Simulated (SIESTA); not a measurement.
**BaHCl under changes of volume**

One of the cells (23.789 Å³/atom); the others are scaled copies at fixed shape and fractional positions:

```
Ba Cl H
1.0
     4.43719    0.00000    0.00000
     0.00000    4.43719    0.00000
     0.00000    0.00000    7.24970
Ba Cl H
2 2 2
Cartesian
  2.2186 0.0000 5.6910
  0.0000 2.2186 1.5587
  2.2186 0.0000 2.5374
  0.0000 2.2186 4.7123
  2.2186 2.2186 0.0000
  0.0000 0.0000 0.0000
```

* Program: SIESTA 5.4.2
* Functional: PBE
* Potentials or basis: PseudoDojo 0.4 standard (PBE files)
* Basis: DZP (energy shift 0.003 Ry; two zetas on semicore shells; d shell added on Ba)
* Grid cutoff: 800 Ry
* Energy shift: 0.003 Ry
* k mesh: 6 × 6 × 4
* Occupations: fermi-dirac, width 0.05 eV
* Spin: no spin polarisation

```tsv
volume (Å³/atom)	energy over the lowest point (meV/atom)	pressure (GPa)	gap on the mesh (eV)	largest force (eV/Å)
21.924	21.77	3.7	3.19	0.438
22.390	12.53	2.7	3.27	0.409
22.857	5.99	1.8	3.34	0.380
23.789	0.00	0.3	3.46	0.337
24.256	0.05	-0.3	3.52	0.320
24.722	?	?	?	?
```

Q: What does the run at 24.722 Å³/atom give?

A: Energy over the lowest point 1.89 meV/atom; pressure -0.9 GPa; gap on the mesh 3.54 eV; largest force 0.304 eV/Å.

Worked out: A Birch-Murnaghan fit of order 3 (a polynomial in V^(-2/3)) to the other rows has its minimum at 24.01 Å³/atom with B0 = V·E''(V) = 33 GPa and B' = 4.6 at fixed shape and positions, which overstates the stiffness. It gives 1.86 meV/atom at 24.722 Å³/atom, against the run's 1.89, and -dE/dV = -0.9 GPa, against -0.9. A straight line through the other rows of the gap, of slope 3.22 eV per unit of ln V, extrapolates to 3.58 eV, against the run's 3.54.

Energies are extrapolated to zero smearing.

Caveats: this set's barium file shifts pressures by up to 1 GPa against other sets; spin-orbit coupling is left out, which moves the levels of the heavy elements; the basis of atomic orbitals isn't converged, which shifts pressures, moduli and gaps.

A mesh can miss the band edges.

Timing: 6 timed runs behind this (PBE single point; inputs of 6 atoms) needed 75 to 89 s of wall time each (median 82 s), on one thread of Arm Neoverse V2. Launch command of the longest: `siesta < BaHCl.fdf > BaHCl.out 2>&1`. The hosts were shared, so the times are rough.
